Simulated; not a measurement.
TaC: the effect of Hubbard term

The system is TaC.

```
CELL_PARAMETERS angstrom
0.00000 2.22300 2.22300
2.22300 0.00000 2.22300
2.22300 2.22300 0.00000
ATOMIC_POSITIONS crystal
Ta 0.00000 0.00000 0.00000
C 0.50000 0.50000 0.50000
```

Alike in all runs:

- Program: an electronic-structure code
- Task: density of states
- Functional: PBEsol
- Potentials or basis: all-electron LAPW, scalar-relativistic
- Cutoff: 330 eV (chosen from the basis error)
- Basis error allowed: 0.001 eV/atom
- k mesh: 10 × 10 × 10
- Occupations: fermi-dirac, width 0.05 eV
- Spin: no spin polarisation

```tsv
Hubbard term	pressure (GPa)
none	-1.7
Ta d U = 2 eV	-0.2
Ta d U = 4 eV	1.5
Ta d U = 6 eV	3.3
Ta d U = 8 eV	?
```

Question: What does the run with Hubbard term Ta d U = 8 eV give?

Answer: Pressure 5.4 GPa.

Worked out: A straight line through the other rows of the pressure, of slope 0.835 GPa per eV, extrapolates to 4.9 GPa, against the run's 5.4.

Caveats: U is the effective U less J, on atomic orbitals that reach past the spheres (some runs); U without spin polarisation on a metal has little footing (some runs); the U is typed as a test and isn't derived for this compound (some runs).

Cost: 5 timed runs behind this (inputs of 2 atoms) took 8.1 to 12 s of wall time each (median 12 s), on one thread of Intel Xeon Platinum 8488C (Sapphire Rapids). Launch command: `dft run input.yaml --threads 1 --pin off --max-ram 3072MiB --backend cpu --events-out ev --progress --plain --runs-dir out`. The hosts were shared, and the program was a development build.
